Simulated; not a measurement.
# Ionic part of the dielectric constant of TlCl at 13 GPa, mode by mode

Level of theory: DFT PBEsol, scalar-relativistic, plane waves, PAW. Plane waves to 420 eV; Γ-centred k mesh 8×8×8; fixed occupations. No spin polarisation. Phonons by linear response, acoustic sum rule imposed.

The structure is cubic, space group Fm-3m (No. 225). Conventional cell: a = 5.770 Å, b = 5.770 Å, c = 5.770 Å, α = 90.00°, β = 90.00°, γ = 90.00°. Tl (site symmetry m-3m) is surrounded by 6 Cl at 2.89 Å. Around Cl (site symmetry m-3m) lie 6 Tl at 2.89 Å.

Spin–orbit coupling is left out, which matters for heavy elements. Other phases may be more stable at this pressure. The run warned that the force constants aren't converged on this k mesh, so the frequencies and all that is formed from them are rough. The bands were filled as in an insulator; under compression the gap may have closed between mesh points.

The primitive cell has V = 48.03 Å³ and ε∞,zz = 8.138. Each polar mode adds Δε = (4.92064×10⁷/V)·S/ν² along z, with S its oscillator strength in e²/amu, ν in cm⁻¹ and V in Å³.

Question: From these modes, find each Δε and ε0,zz.
```
ν (cm⁻¹) S_zz (e²/amu)
   159.4         0.1469
```

Answer:
```csv
ν (cm⁻¹),Δε
159.4,5.92
```

The sum is 5.923, so ε0,zz = 14.06; the run's tensor has 14.06.

Question: Where do the longitudinal modes lie for a wave vector along z?

Answer: At 210 cm⁻¹. The Lyddane–Sachs–Teller product Π(ν_LO/ν_TO)² = 1.73 matches ε0/ε∞ = 1.73.

This rock-salt form isn't the usual stable structure of the compound at low pressure.

The PBEsol phonon run behind this took 27 s on one thread (processor not recorded). The program was a development build.
